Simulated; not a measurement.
# Ti (001): surface energy and levels

This session takes Ti and sets out to cut the (001) surface, relax it and get its surface energy and levels.

Method: DFT PBEsol, scalar-relativistic, plane waves, PAW.

4 further runs of the same task are left out: 2 that didn't finish, 2 set aside as unsound or not needed.

## 1. The starting structure

Symmetry: P6_3/mmc, No. 194, hexagonal system. The conventional cell has a = 2.900 Å, b = 2.900 Å, c = 4.591 Å, α = 90.00°, β = 90.00°, γ = 120.00°. Around Ti (site symmetry -6m2) lie 12 Ti at 2.84 to 2.90 Å.

As a file:

```xyz
2
Lattice="2.9004 0.0000 0.0000 -1.4502 2.5119 0.0000 0.0000 0.0000 4.5910" Properties=species:S:1:pos:R:3 pbc="T T T"
Ti    0.0000    1.6746    1.1477
Ti    1.4502    0.8373    3.4432
```

It is the result of an earlier relaxation at this level (volume 16.72 Å³/atom; gap on the mesh: none (metal)).

Bulk energy on matching settings, from an earlier run: -2473.8962 eV/atom.

## 2. The (001) slab

Miller indices refer to the conventional cell of the relaxed bulk, P6_3/mmc (No. 194): a = 2.900 Å, b = 2.900 Å, c = 4.591 Å, α = 90.00°, β = 90.00°, γ = 120.00°.

Cut from the relaxed bulk: a (001) slab, 11.5 Å thick as cut, with 15 Å of vacuum; its outer planes are Ti (top) and Ti (bottom).

The slab as cut. Its planes from the bottom up:

```tsv
plane	atoms per cell	height over the lowest (Å)
1	Ti	0.00
2	Ti	2.30
3	Ti	4.59
4	Ti	6.89
5	Ti	9.18
6	Ti	11.48
```

## 3. Single point on the unrelaxed (001) slab

The cell repeats along c, and a dipole correction in the vacuum removes the field between the copies.

The input, input.yaml:

```yaml
crystal:
  lattice:
    - [2.9004352004, 0.0, 0.0]
    - [-1.4502176002, 2.5118505656, 0.0]
    - [0.0, 0.0, 26.4774761173]
  atoms:
    - { symbol: Ti, position: [0.6666666667, 0.3333333333, 0.2832596267] }
    - { symbol: Ti, position: [0.3333333333, 0.6666666667, 0.369955776] }
    - { symbol: Ti, position: [0.6666666667, 0.3333333333, 0.4566519253] }
    - { symbol: Ti, position: [0.3333333333, 0.6666666667, 0.5433480747] }
    - { symbol: Ti, position: [0.6666666667, 0.3333333333, 0.630044224] }
    - { symbol: Ti, position: [0.3333333333, 0.6666666667, 0.7167403733] }
basis:
  ecutwfc: 420
kpoints:
  mp_grid: { grid: [12, 12, 1] }
hamiltonian:
  xc: pbesol
scf:
  occupations: { method: gaussian, width: 0.1 }
output:
  forces: true
  stress: true
  eigenvalues: true
  write_density: true
  write_potential: true
  elf: true
  volumetric_format: npy
efield:
  axis: 3
  dipole_correction: true
  ramp_width: 0.04
```

Command:

```bash
dft run input.yaml --threads 1 --pin off --max-ram 2560MiB --backend cpu --events-out ev --progress --plain --runs-dir out
```

What it wrote, shortened:

```text
Warning: RAYON_NUM_THREADS=1 ignored (pool sized by the plan → 1); use --threads N
[...]
Pseudopotentials: kind: paw
Pseudopotential: Ti, paw, valence charge 12, recommended cutoff 420 eV (normal), Ti.paw
Functional definition: PBEsol
[...]
Crystal: 6 atoms, lattice volume = 192.901 Å³
Basis set: ecut = 420 eV, 3737 PW (Γ), exchange–correlation on 40×40×360 points (8 copies of the dense FFT grid, shifted against one another)
Bands: 44, of which v1, the nominal top of the filled ones, is band 36 counted from 1 (35 counted from 0)
Symmetry: 6 space group operations
k-points: 19 of 144 (time reversal used)
[...]
SCF iter   1: F=—  HF=-14841.383123 eV  |F-HF|=—  |Δ(HF+E_count)|=         —  Δρ=1.26e-2  dr2=5.26e0  ethr=1.77e-3  p=0.000 e·Å  D=9.42e-14 V/Å  ΔV_dip=-0.00 eV  dr2_dipole=2.57e-6  V_vac-E_F(+/−)=4.30/4.30 eV  ⟨swp⟩=8.9  Hψ=3861  notcnv=0
[...]
SCF iter   9: F=-14841.320934 eV  HF=-14841.320934 eV  |F-HF|=1.23e-9  |Δ(HF+E_count)|=   1.73e-7  Δρ=1.98e-6  dr2=1.31e-8  ethr=1.39e-10  p=0.000 e·Å  D=2.98e-7 V/Å  ΔV_dip=-0.00 eV  dr2_dipole=1.94e-13  V_vac-E_F(+/−)=4.58/4.58 eV  ⟨swp⟩=18.4  Hψ=6471  notcnv=0
[...]
WARN: The output density's exchange-correlation potential varies sharply where the density is thin. Do not read a vacuum level from v_tot or v_xc, or from such a field of the output density. On a cell that repeats whose density bears no net charge and no dipole along the vacuum's axis use [...]
SCF converged after 9 iterations
Free energy (F): -14841.320934 eV
[...]
E sigma→0 (E₀):  -14841.295136 eV
Entropy (-TS):   -0.051597 eV (-8.600 meV/atom)
Fermi energy:    5.154861 eV
Dipole field:    D = -0.000000 V/Å  (p = -0.000000 e·Å, saw-weighted, corrected)
Work function:   Φ+ = 4.5796 eV   Φ− = 4.5796 eV
Levels:          The Fermi level and band energies are counted from a zero that moves with the ramp; work functions are not
[...]
--- Forces (eV/Å), atoms counted from 1 ---
  atom   1  Ti     0.00000000     0.00000000     0.55399310
  atom   2  Ti     0.00000000    -0.00000000    -0.63363301
  atom   3  Ti     0.00000000     0.00000000     0.06059379
  atom   4  Ti    -0.00000000    -0.00000000    -0.06059401
  atom   5  Ti     0.00000000     0.00000000     0.63363405
  atom   6  Ti     0.00000000    -0.00000000    -0.55399458
[...]
--- Stress (GPa, compression-positive) ---
       -1.450620       0.000000      -0.000000
        0.000000      -1.450620      -0.000000
       -0.000000       0.000000      -1.771885
  P = ⅓ Tr σ = -1.5577 GPa (-15.577 kbar)
--- Band table (eV; the first three rows and the last of 19) ---
[...]
```

Run time: 14 s. Hardware: 1 thread of Intel Xeon Platinum 8488C (Sapphire Rapids), shared host; peak memory 0.5 GiB.

Read from this run: work function 4.58 eV.

Density in a lattice plane of the grid's cell (edges 2.90 and 26.48 Å, at 0.333 of the third edge), which holds Ti.

Values in e/Å³, 12 rows by 6 columns:
```
0.00 0.00 0.00 0.00 0.00 0.00
0.00 0.00 0.00 0.00 0.00 0.00
0.13 0.15 0.13 0.11 0.10 0.11
0.20 0.19 0.20 0.31 0.52 0.31
0.19 0.19 0.19 0.22 0.25 0.22
0.19 0.19 0.19 0.23 0.29 0.23
0.19 0.19 0.19 0.26 0.37 0.26
0.20 0.20 0.20 0.22 0.24 0.22
0.13 0.11 0.13 0.33 0.72 0.33
0.00 0.00 0.00 0.00 0.00 0.00
0.00 0.00 0.00 0.00 0.00 0.00
0.00 0.00 0.00 0.00 0.00 0.00
```
Columns run along the first of these edges and rows up along the second, over one cell in 6 and 12 even steps from the bottom left corner. Atoms in the plane (fractional): Ti at (0.67, 0.28), Ti at (0.67, 0.46), Ti at (0.67, 0.63).

ELF in the same plane.

Values, 12 rows by 6 columns:
```
0.00 0.00 0.00 0.00 0.00 0.00
0.04 0.04 0.04 0.04 0.04 0.04
0.15 0.13 0.15 0.38 0.59 0.38
0.27 0.47 0.27 0.16 0.23 0.16
0.29 0.30 0.29 0.29 0.29 0.29
0.29 0.36 0.29 0.22 0.24 0.22
0.29 0.42 0.29 0.18 0.22 0.18
0.27 0.22 0.27 0.40 0.44 0.40
0.15 0.43 0.15 0.17 0.35 0.17
0.04 0.04 0.04 0.03 0.02 0.03
0.00 0.00 0.00 0.00 0.00 0.00
0.00 0.00 0.00 0.00 0.00 0.00
```
Columns run along the first of these edges and rows up along the second, over one cell in 6 and 12 even steps from the bottom left corner. Atoms in the plane (fractional): Ti at (0.67, 0.28), Ti at (0.67, 0.46), Ti at (0.67, 0.63).

Both are smooth fields of the valence electrons: close to the nuclei they are not physical.

Maxima of ELF outside the ion cores: 0.76 between the atoms, 2.0 Å from Ti; 0.73 outside the outer layer, 2.0 Å from Ti.

## 4. All atoms of the slab relaxed

Edit input.yaml of step 3 so:

```diff
@@ -22,3 +22,2 @@
   forces: true
-  stress: true
   eigenvalues: true
@@ -28,2 +27,6 @@
   volumetric_format: npy
+relax:
+  adjacent_minimum: "off"
+  f_tol: 0.02
+  max_steps: 60
 efield:
```

Command:

```bash
dft run input.yaml --threads 1 --pin off --max-ram 2560MiB --backend cpu --events-out ev --progress --plain --runs-dir out
```

What it wrote:

```text
Warning: RAYON_NUM_THREADS=1 ignored (pool sized by the plan → 1); use --threads N
Engine: dft, x86_64-unknown-linux-gnu
[... 3 set-up lines as earlier in the session ...]
  exchange = pbesol_x
  correlation = pbesol_c
Crystal: 6 atoms, lattice volume = 192.901 Å³
Basis set: ecut = 420 eV, 3737 PW (Γ), exchange–correlation on 40×40×360 points (8 copies of the dense FFT grid, shifted against one another)
Bands: 44, of which v1, the nominal top of the filled ones, is band 36 counted from 1 (35 counted from 0)
[... 1 set-up line as earlier in the session ...]
k-points: 19 of 144 (time reversal used)
Non-local potential: Ti, projectors of the file, l = 0: 3, l = 1: 2, l = 2: 3, l = 3: 1
PAW form: soft (Blöchl's): semilocal exchange-correlation on the pseudo side does not see the compensation charge
PAW frozen core: Ti, regenerated for the run's functional, and the local potential with it (the file was generated under x = pbe(κ = 0.804, μ = 0.2195149727645171), c = pbe(β = 0.06672455060314922))
PAW one-centre angular grid: Ti, 590 points (default); XC on 64 Gauss nodes
Initial density: superposition of atomic densities (neutral atoms: chi_scale 0, normalization atom), corrected by the library's trained network
Initial wavefunctions: pseudopotential atomic-orbital guess
Functional: x = pbesol(κ = 0.804, μ = 0.12345679012345678), c = pbesol(β = 0.046)
SCF iter   1: F=—  HF=-14841.383123 eV  |F-HF|=—  |Δ(HF+E_count)|=         —  Δρ=1.26e-2  dr2=5.26e0  ethr=1.77e-3  p=0.000 e·Å  D=9.42e-14 V/Å  ΔV_dip=-0.00 eV  dr2_dipole=2.57e-6  V_vac-E_F(+/−)=4.30/4.30 eV  ⟨swp⟩=8.9  Hψ=3861  notcnv=0
efield: sawtooth ramp at fractional position 0.9800 (placed from the atoms, in the widest stretch of the axis that holds none; the zero of the levels goes with the place), width 0.0400; the density the first Hamiltonian is built on has a dipole p = 0.000 e·Å; the dipole correction subtracts the counter field D = 9.42e-14 V/Å, which shifts the + side's vacuum level by -0.00 eV against the − side's; the planar-averaged density in the ramp window peaks in size at 1.4e-4 e/Å³
preconditioner: auto → LDOS  [metal: Δε(μ)=0.011 eV  Ē_g=2.318 eV  σ=0.100 eV  W_gap=0.06  n_scr=18 (ndim 8)  ℏωp=13.1 eV  f_vac=0.420  D(μ)=11.37/eV (n_scr^D=128)  β→1.0]
SCF iter   2: F=—  HF=-14841.322681 eV  |F-HF|=—  |Δ(HF+E_count)|=   6.04e-2  Δρ=3.62e-3  dr2=2.75e-2  ethr=1.77e-3  p=0.000 e·Å  D=4.21e-6 V/Å  ΔV_dip=-0.00 eV  dr2_dipole=2.93e-6  V_vac-E_F(+/−)=4.53/4.53 eV  ⟨swp⟩=2.0  Hψ=1104  notcnv=0  defer=17
SCF iter   3: F=—  HF=-14841.321467 eV  |F-HF|=—  |Δ(HF+E_count)|=   1.21e-3  Δρ=1.37e-3  dr2=7.84e-3  ethr=3.82e-5  p=0.000 e·Å  D=1.24e-5 V/Å  ΔV_dip=-0.00 eV  dr2_dipole=7.76e-8  V_vac-E_F(+/−)=4.54/4.54 eV  ⟨swp⟩=3.4  Hψ=1853  notcnv=0  defer=17
SCF iter   4: F=—  HF=-14841.320949 eV  |F-HF|=—  |Δ(HF+E_count)|=   5.17e-4  Δρ=3.97e-4  dr2=5.11e-4  ethr=1.09e-5  p=0.000 e·Å  D=7.71e-6 V/Å  ΔV_dip=-0.00 eV  dr2_dipole=9.98e-9  V_vac-E_F(+/−)=4.56/4.56 eV  ⟨swp⟩=2.8  Hψ=1475  notcnv=0  defer=17
SCF iter   5: F=—  HF=-14841.320928 eV  |F-HF|=—  |Δ(HF+E_count)|=   2.10e-5  Δρ=1.47e-4  dr2=6.14e-5  ethr=7.10e-7  p=0.000 e·Å  D=5.31e-6 V/Å  ΔV_dip=-0.00 eV  dr2_dipole=1.49e-11  V_vac-E_F(+/−)=4.57/4.57 eV  ⟨swp⟩=2.6  Hψ=1303  notcnv=0  defer=17
SCF iter   6: F=—  HF=-14841.320932 eV  |F-HF|=—  |Δ(HF+E_count)|=   4.01e-6  Δρ=7.68e-5  dr2=2.80e-5  ethr=1.39e-8  p=0.000 e·Å  D=3.22e-6 V/Å  ΔV_dip=-0.00 eV  dr2_dipole=1.80e-10  V_vac-E_F(+/−)=4.57/4.57 eV  ⟨swp⟩=21.1  Hψ=8742  notcnv=0
iter 7 did not close the SCF: its close was put off until two iterations running show no level that it waits for move by more than its bar (scf_convergence_deferred on its scf_iter line)
SCF iter   7: F=-14841.320934 eV  HF=-14841.320934 eV  |F-HF|=4.23e-7  |Δ(HF+E_count)|=   1.61e-6  Δρ=2.35e-5  dr2=1.77e-6  ethr=1.39e-8  p=0.000 e·Å  D=1.28e-6 V/Å  ΔV_dip=-0.00 eV  dr2_dipole=6.03e-11  V_vac-E_F(+/−)=4.58/4.58 eV  ⟨swp⟩=11.7  Hψ=6784  notcnv=0
SCF iter   8: F=-14841.320934 eV  HF=-14841.320934 eV  |F-HF|=8.68e-8  |Δ(HF+E_count)|=   2.41e-7  Δρ=7.20e-6  dr2=1.71e-7  ethr=2.46e-9  p=0.000 e·Å  D=5.43e-7 V/Å  ΔV_dip=-0.00 eV  dr2_dipole=1.14e-10  V_vac-E_F(+/−)=4.58/4.58 eV  ⟨swp⟩=9.9  Hψ=6329  notcnv=0
SCF 1 converged in 8 iterations: F = -14841.320934 eV  dr2 = 1.71e-7
relax step   1: F+E_penalty+E_count = -14841.32093426 eV  Δ(F+E_penalty+E_count) = +0.000e0 eV  max|allowed force component| = 6.336e-1 eV/Å  Δτ_max = 0.0000 Å  (8 SCF iters, dr2 threshold 1.00e-5 eV, accepted)
[... 12 lines left out ...]
relax step   2: F+E_penalty+E_count = -14841.37173453 eV  Δ(F+E_penalty+E_count) = -5.080e-2 eV  max|allowed force component| = 5.722e-1 eV/Å  Δτ_max = 0.1940 Å  (7 SCF iters, dr2 threshold 2.51e-5 eV, accepted)
[... 10 lines left out ...]
relax step   3: F+E_penalty+E_count = -14841.42588982 eV  Δ(F+E_penalty+E_count) = -5.416e-2 eV  max|allowed force component| = 3.517e-2 eV/Å  Δτ_max = 0.0715 Å  (6 SCF iters, dr2 threshold 2.05e-5 eV, accepted)
[... 10 lines left out ...]
relax step   4: F+E_penalty+E_count = -14841.42615224 eV  Δ(F+E_penalty+E_count) = -2.624e-4 eV  max|allowed force component| = 3.963e-3 eV/Å  Δτ_max = 0.0127 Å  (7 SCF iters, accepted)
WARN: The output density's exchange-correlation potential varies sharply where the density is thin. Do not read a vacuum level from v_tot or v_xc, or from such a field of the output density. On a cell that repeats whose density bears no net charge and no dipole along the vacuum's axis use v_es (v_loc + v_h of the components); under efield.dipole_correction with no amplitude use v_es + v_field, which holds any external_charges[].barrier, or the levels of the report's work_function block, which leave it out; under a non-zero efield.amplitude the vacuum is tilted and has no level; on a cell that repeats and bears such a dipole with no correction it is tilted too, and efield.dipole_correction with no amplitude gives each side of its ramp a level where efield: is served; in a cell that repeats whose density bears a net charge (total_charge, or a fill off its count) it is curved and has none; of a slab under crystal.periodic whose density bears no net charge use v_es, which has a level on each side, short of where the two are joined; of another it falls or rises all the way out and has none; of a slab beside external_charges read slab_vacuum_level instead, which it has where they leave it neutral. The grid or the basis barely resolves most such structure, and the values can differ between equally converged runs; as a rule a tighter scf.convergence.dr2_threshold does not remove it. Where the density itself ripples (under the LDA too) a higher basis.ecutwfc lessens it. The files hold the spikes' plane waves up to the density's cutoff. Files: v_tot_of_output_density and the like, and their columns of v_z.tsv (output.write_potential); v_xc_of_output_density and the like, and their columns of v_comp_z.tsv (output.write_potential_components). Measured: with its Gaussian average of σ = 0.25 Å subtracted twice, the exchange-correlation potential is over 0.1 eV at 1341 of the grid points where the equally averaged density (valence and model cores) is under 1e-3 e/Å³, and 1.06 eV at the most among them, at an averaged density of 9.4e-8 e/Å³. See output.write_potential in the manual, Limitations
SCF converged after 7 iterations
Free energy (F): -14841.426152 eV
Harris-Foulkes:  -14841.426152 eV  (|F-HF|=1.45e-8)
Internal energy: -14841.385094 eV  (E = F + TS)
E sigma→0 (E₀):  -14841.405623 eV
Entropy (-TS):   -0.041058 eV (-6.843 meV/atom)
Fermi energy:    5.169522 eV
Dipole field:    D = -0.000001 V/Å  (p = -0.000001 e·Å, saw-weighted, corrected)
Work function:   Φ+ = 4.5108 eV   Φ− = 4.5108 eV
Levels:          The Fermi level and band energies are counted from a zero that moves with the ramp; work functions are not
--- Per-component energies (eV) ---
  E_band       = -1524.591874
  E_kinetic    = 1637.319110
  E_local      = -72963.950419  (includes V_loc(G=0)·N_el)
  E_nonlocal   = 58.629617
  E_hartree    = 35748.461817
  E_xc         = -579.506477
  E_vxc        = -728.111362  (∫ρ·V_xc dr)
  E_paw        = -6136.342713  (= ΣΔE_a)
  E_vpaw       = -1025.387552  (= ΣTr[D̂ρ^β])
  E_aug_tail   = 0.000650  (compensation charges beyond the density's cutoff)
  E_efield     = 0.000000  (sawtooth field / dipole correction)
  E_vefield    = 0.000000  (∫n·V_field dr)
  E_ewald      = 27393.167015
  E_core_change = 0.836306  (= ΣΔE_core)
  E_smearing   = -0.041058  (= −TS)
  E_closure    = -0.000000  (closes the sum)
  Σ components = -14841.426152   (vs F -14841.426152, Δ=0.00e0)
--- Forces (eV/Å), atoms counted from 1 ---
  atom   1  Ti     0.00000000     0.00000000     0.00134905
  atom   2  Ti     0.00000000    -0.00000000     0.00396335
  atom   3  Ti     0.00000000     0.00000000     0.00053115
  atom   4  Ti     0.00000000    -0.00000000    -0.00053703
  atom   5  Ti     0.00000000     0.00000000    -0.00396019
  atom   6  Ti     0.00000000    -0.00000000    -0.00134593
  max |Σ_I F_I| component: 4.13e-7 eV/Å
--- Band table (eV; the first three rows and the last of 19) ---
  k-point 0: bands = ["-51.4083", "-51.4077", "-51.3323", "-51.2490", "-51.1569", "-51.1508", "-28.1066", "-28.0540", "-27.9172", "-27.6130", "-27.4402", "-27.4402", "-27.4400", "-27.4400", "-27.3795", "-27.3604", "-27.3604", "-27.3024", "-27.3008", "-27.3008", "-27.2324", "-27.2324", "-27.2286", "-27.2286", "-0.9023", "-0.3551", "0.4350", "1.3257", "1.9897", "2.3129", "4.8938", "4.9568", "5.4532", "5.5839", "5.7904", "5.7904", "5.7999", "5.7999", "5.8149", "5.8921", "5.8921", "5.9130", "5.9130", "6.1422"]
[... 3 lines left out ...]
--- Relaxed structure (4 steps of the walk, 4 accepted, 0 SCFs on fresh bases) ---
  F+E_penalty+E_count = -14841.42615224 eV   max|allowed force component| = 3.963e-3 eV/Å
  atoms:
    - { symbol: Ti, position: [0.6666666666666666, 0.3333333333333333, 0.28740802797848664] }
    - { symbol: Ti, position: [0.33333333333333326, 0.6666666666666666, 0.36811993000277765] }
    - { symbol: Ti, position: [0.6666666666666666, 0.3333333333333333, 0.45716608237215284] }
    - { symbol: Ti, position: [0.33333333333333326, 0.6666666666666666, 0.5428339693570915] }
    - { symbol: Ti, position: [0.6666666666666666, 0.3333333333333333, 0.6318800533165915] }
    - { symbol: Ti, position: [0.33333333333333326, 0.6666666666666666, 0.7125919369728999] }
```

It took 55 s on 1 thread of Intel Xeon Platinum 8488C (Sapphire Rapids), shared host; peak memory 0.5 GiB.

The steps of the relaxation:

| step | energy from step 1 (eV/cell) | largest force component (eV/Å) |
| --- | --- | --- |
| 1 | 0.0000 | 0.6336 |
| 2 | -0.0508 | 0.5722 |
| 3 | -0.1050 | 0.0352 |
| 4 | -0.1052 | 0.0040 |

Step 1 is the start.

This gives work function 4.51 eV.

Plane-averaged electrostatic potential energy of an electron across the slab, counted from the Fermi level:

(z (Å), V (eV)): (1.77, 4.51), (2.35, 4.51), (2.65, 4.51), (3.24, 4.51), (3.53, 4.51), (4.12, 4.49), (4.71, 4.43), (5.00, 4.35), (5.59, 3.89), (5.88, 3.32), (6.47, 0.49), (7.06, -8.43), (7.35, -12.27), (7.94, -11.07), (8.24, -6.52), (8.83, -2.20), (9.12, -6.49), (9.71, -12.97), (10.30, -7.88), (10.59, -2.68), (11.18, -1.59), (11.47, -6.39), (12.06, -12.98), (12.65, -7.98), (12.94, -2.94), (13.53, -2.94), (13.83, -7.98), (14.42, -12.98), (15.00, -6.39), (15.30, -1.59), (15.89, -2.68), (16.18, -7.88), (16.77, -12.97), (17.36, -6.49), (17.65, -2.20), (18.24, -6.52), (18.53, -11.07), (19.12, -12.27), (19.42, -8.43), (20.01, 0.49), (20.59, 3.32), (20.89, 3.89), (21.48, 4.35), (21.77, 4.43), (22.36, 4.49), (22.95, 4.51), (23.24, 4.51), (23.83, 4.51), (24.12, 4.51), (24.71, 4.51)

Density in a lattice plane of the grid's cell (edges 2.90 and 26.48 Å, at 0.333 of the third edge), which holds Ti.

Ten even steps from '0' (0.00 e/Å³) to '9' (9.62 e/Å³):
```
000000
000000
000000
000000
000000
000000
000262
000000
000000
000000
000595
000000
000000
000383
000000
000000
000000
000000
000000
000000
```
Columns run along the first of these edges and rows up along the second, over one cell in 6 and 20 even steps from the bottom left corner. Atoms in the plane (fractional): Ti at (0.67, 0.29), Ti at (0.67, 0.46), Ti at (0.67, 0.63).

ELF in the same plane.

Values, 12 rows by 6 columns:
```
0.00 0.00 0.00 0.00 0.00 0.00
0.03 0.03 0.03 0.03 0.03 0.03
0.17 0.14 0.17 0.39 0.56 0.39
0.26 0.43 0.26 0.17 0.28 0.17
0.30 0.30 0.30 0.30 0.30 0.30
0.28 0.35 0.28 0.22 0.24 0.22
0.30 0.43 0.30 0.18 0.21 0.18
0.26 0.22 0.26 0.34 0.36 0.34
0.17 0.44 0.17 0.11 0.20 0.11
0.03 0.03 0.03 0.02 0.02 0.02
0.00 0.00 0.00 0.00 0.00 0.00
0.00 0.00 0.00 0.00 0.00 0.00
```
Columns run along the first of these edges and rows up along the second, over one cell in 6 and 12 even steps from the bottom left corner. Atoms in the plane (fractional): Ti at (0.67, 0.29), Ti at (0.67, 0.46), Ti at (0.67, 0.63).

Both are smooth fields of the valence electrons: close to the nuclei they are not physical.

Outside the cores ELF peaks at 0.78 between the atoms, 1.7 Å from Ti; 0.71 outside the outer layer, 2.0 Å from Ti.

## 5. Surface energy and levels of (001)

The surface energy is (E_slab − N·E_bulk) / 2A, with N = 6 atoms and A = 7.29 Å².

|  | as cut | relaxed |
| --- | --- | --- |
| surface energy, mean of both faces | 2.29 J/m² | 2.17 J/m² |
| work function | 4.58 eV | 4.51 eV |
| dipole along +c (e·Å/cell) | 0.000 | 0.000 |

Spacings of the planes, from the bottom up:

```tsv
plane	atoms	spacing to the next, as cut (Å)	relaxed (Å)	change (%)	rumpling (Å)
1	Ti	2.295	2.137	-6.9	0.000
2	Ti	2.295	2.358	+2.7	0.000
3	Ti	2.295	2.268	-1.2	0.000
4	Ti	2.295	2.358	+2.7	0.000
5	Ti	2.295	2.137	-6.9	0.000
6	Ti				0.000
```

## 6. Results

| quantity | value |
| --- | --- |
| surface energy, (001), cut with Ti on top | 2.17 J/m² |
| work function, (001), cut with Ti on top | 4.51 eV |

On (001) the top spacing contracts by 6.9 %, and relaxation gains 0.121 J/m² a face.
